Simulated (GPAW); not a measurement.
Crystal: SiC (Moissanite 3C).

```xyz
2
Lattice="0.0000 2.1790 2.1790 2.1790 0.0000 2.1790 2.1790 2.1790 0.0000" Properties=species:S:1:pos:R:3 pbc="T T T"
Si    0.0000    0.0000    0.0000
C     3.2685    3.2685    3.2685
```

Base run:

```yaml
Program: GPAW 26.7.0
Functional: LDA
Potentials_or_basis: the program's PAW data sets (release 1.2.1) made for this functional
Cutoff: 600 eV
Basis: pw
k_mesh: 8 × 8 × 8
Occupations: fermi-dirac, width 0.05 eV
Spin: no spin polarisation
```

Its results: band gap on the k mesh 1.31 eV, indirect (least direct gap 4.51 eV); pressure -3.1 GPa.

The run is repeated on the same cell with these changes: functional from LDA to PBE; potentials or basis from the program's PAW data sets (release 1.2.1) made for this functional to GPAW PAW data sets (gpaw-data 1.2.1). What comes out?

Band gap on the k mesh 1.35 eV, indirect (least direct gap 4.54 eV); pressure 4.7 GPa.

Caveats: the cutoff is short for stress and forces, so pressures can be off by a GPa or more.

A k mesh can miss the band edges.

Wall-clock times with 2 atoms in the input: LDA single point, 5.8 s on one thread of Arm Neoverse V1; PBE single point, 12 s on one thread of Intel Xeon at 2.7 GHz. Each time covers all that its run computed. The hosts were shared with other jobs, which can slow a run.
